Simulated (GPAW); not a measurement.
A run of GPAW 26.7.0 is set up as follows.

run.py

```python
import numpy as np
from ase.dft.bandgap import bandgap
from ase.io import read, write
from gpaw import GPAW, PW
from gpaw.response.df import DielectricFunction

atoms = read('POSCAR')

calc = GPAW(mode=PW(650),
            xc='LDA',
            kpts={'size': (3, 3, 3), 'gamma': True},
            occupations={'name': 'fermi-dirac', 'width': 0.001},
            nbands=44,
            convergence={'density': 1e-06},
            maxiter=150,
            txt='gpaw.txt')
atoms.calc = calc
energy = atoms.get_potential_energy()
calc.write('gs.gpw')
write('result.traj', atoms)
print(f'Energy: {energy:.6f} eV')
print('Fermi level:', round(calc.get_fermi_level(), 4), 'eV')
print(f'Gap: {bandgap(calc)[0]:.4f} eV, direct: {bandgap(calc, direct=True)[0]:.4f} eV')

for size in [(3, 3, 3)]:
    name = 'x'.join(str(n) for n in size)
    dense = calc.fixed_density(kpts={'size': size, 'gamma': True},
                               nbands=110, convergence={'bands': 104, 'eigenstates': 1e-7},
                               update_fermi_level=True, txt=f'dense-{name}.txt')
    dense.write(f'{name}.gpw', mode='all')
    df = DielectricFunction(f'{name}.gpw', frequencies=np.array([0.0]), hilbert=False, eta=0.001,
                            ecut=80, nbands=104, intraband=False, txt=f'df-{name}.txt')
    for xc in ['RPA']:
        for direction in ['x', 'y', 'z', [0, 1, 1], [1, 0, 1], [1, 1, 0]]:
            e0, e = df.get_macroscopic_dielectric_constant(xc=xc, direction=direction)
            print(f'{name} {xc} {direction}: {e0:.4f} without, {e:.4f} with local fields')
```

Contents of POSCAR:

```
Al2O3
1.0
    4.3735579855     -2.8311091815      0.0000000000
    4.3735579855      2.8311091815      0.0000000000
   -2.1589737836      0.0000000000      4.5949048424
Al O
4 6
Direct
    0.7420240000      0.9272510000      0.4189570000
    0.2579760000      0.0727490000      0.5810430000
    0.9272510000      0.7420240000      0.9189570000
    0.0727490000      0.2579760000      0.0810430000
    0.3926860000      0.1806220000      0.3549530000
    0.9573580000      0.0426420000      0.2500000000
    0.8193780000      0.6073140000      0.1450470000
    0.6073140000      0.8193780000      0.6450470000
    0.0426420000      0.9573580000      0.7500000000
    0.1806220000      0.3926860000      0.8549530000
```

Potentials or basis: the program's PAW data sets (release 1.2.1) made for this functional, pw.

The run is started by

```console
$ OMP_NUM_THREADS=1 python run.py
```

Q: Predict the electronic dielectric tensor (diagonal).

A: 2.64, 2.58, 2.67.

Q: Estimate the band gap on the k mesh.

A: 4.72 eV, direct.

Electronic dielectric tensor:
```
 2.64  0.00 -0.08
 0.00  2.58  0.00
-0.08  0.00  2.67
```

Caveat: the k mesh is coarse (spacing up to 0.46 Å⁻¹), so the values aren't converged; the long-wavelength limit can be off by a per cent or two; an odd mesh through Γ misses points on the zone boundary, where band edges often lie.

Time and hardware: the GPAW run behind this (10 atoms in its input) took 4.5 min on one thread of Arm Neoverse V2. The host was shared with other jobs, which can slow a run.
